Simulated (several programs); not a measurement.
**Many methods on one cell: LuCuS2 (P3m1)**

LuCuS2 (P3m1) from a database structure, relaxed with r2SCAN in the unnamed code, was computed with several methods. The symmetry is P3m1 (No. 156, trigonal); a = 3.839 Å, c = 6.069 Å in the conventional setting, 19.37 Å³ an atom. Around Lu lie 6 S at 2.62–2.75 Å; around Cu lie 4 S at 2.28–2.35 Å; around S lie 1 Cu at 2.28 Å and 3 Lu at 2.62 Å; around S lie 3 Cu at 2.35 Å and 3 Lu at 2.75 Å. Calculated for a static, non-magnetic cell.

```cif
data_structure
_symmetry_space_group_name_H-M 'P 1'
_symmetry_Int_Tables_number 1
_cell_length_a 3.8392
_cell_length_b 3.8392
_cell_length_c 6.0694
_cell_angle_alpha 90.000
_cell_angle_beta 90.000
_cell_angle_gamma 120.000
_cell_volume 77.47
loop_
_atom_site_label
_atom_site_type_symbol
_atom_site_fract_x
_atom_site_fract_y
_atom_site_fract_z
_atom_site_occupancy
Lu1 Lu 0.33333 0.66667 0.00326 1
Cu1 Cu 0.66667 0.33333 0.39670 1
S1 S 0.66667 0.33333 0.77279 1
S2 S 0.00000 0.00000 0.27025 1
```

Gaps and times are for a single point on this cell; volume and bulk modulus come from each method's own relaxation or energy curve at fixed shape, which is too stiff where a cell has free coordinates or axes. Times are rough, from shared hosts (Arm Neoverse V1; Intel Xeon Platinum 8488C), and each method has its own mesh and cell size. A dagger marks a closed or tiny gap in a crystal that DFT finds insulating: a failure of the method or a wrong SCF state. A double dagger marks a value from a curve with shape and coordinates held. A star marks a curve whose lowest point is an end point. PM6 (MOPAC), PM7 (MOPAC), GFN1-xTB (tblite) treat a cluster of cells at its zone centre, which samples few k points: where these miss a band edge, the gap comes out too large for that reason alone. Gaps from k meshes are read at a limited set of points (mesh, symmetry points, PBE's band edges), so each method's own least gap may be somewhat smaller. xTB and the PM methods were fitted mostly to molecules, and can miss a solid's gap by electronvolts. Times of the plane-wave ladder aren't listed, since it ran on unlike processors and cards. d marks a direct gap, i an indirect one (no mark: not told apart), a dash a value that wasn't computed or didn't pass its checks.

```tsv
method	kind	gap (eV)	own volume (Å³/atom)	bulk modulus (GPa)	atoms computed	processor time
PBEsol	semilocal	–	18.72	–	4	–
light PBE (260 eV and a coarse mesh)	light plane-wave	1.43 i	–	–	4	3.5 s
GFN1-xTB (tblite)	tight binding	0.23†	21.36*‡	74*‡	cluster	–
LDA	semilocal	1.25 i	18.10	–	4	–
PBE	semilocal	1.35 i	19.72	84‡	4	–
PM7 (MOPAC)	semi-empirical	3.06	–	–	cluster	–
r2SCAN	semilocal	1.63 i	19.37	91‡	4	–
PM6 (MOPAC)	semi-empirical	5.40	–	–	cluster	–
PBE+SOC	semilocal	1.35 i	–	–	4	–
HSE06	hybrid	2.41 i	–	–	4	–
PBE0	hybrid	3.10 i	–	–	4	–
DDH-PBE0	hybrid	2.14 i	–	–	4	–
HSE06+SOC	hybrid	2.39 i	–	–	4	–
```

Against HSE06 (2.41 eV) and with closed or daggered gaps left aside, the nearest gap at the points sampled is that of HSE06+SOC (-0.02 eV) and the farthest that of PM6 (MOPAC) (+2.99 eV). HSE06 is only a yardstick of convenience, and nearness to it can be luck.

Volumes against r2SCAN's: PBEsol -3.4 %, LDA -6.6 %, PBE +1.8 %.

Runs without a result: GFN2-xTB (tblite) (single point), GLLB-SC (GPAW) (single point), PBE/single zeta (GPAW) (single point).

Only the rows marked +SOC include spin-orbit coupling.
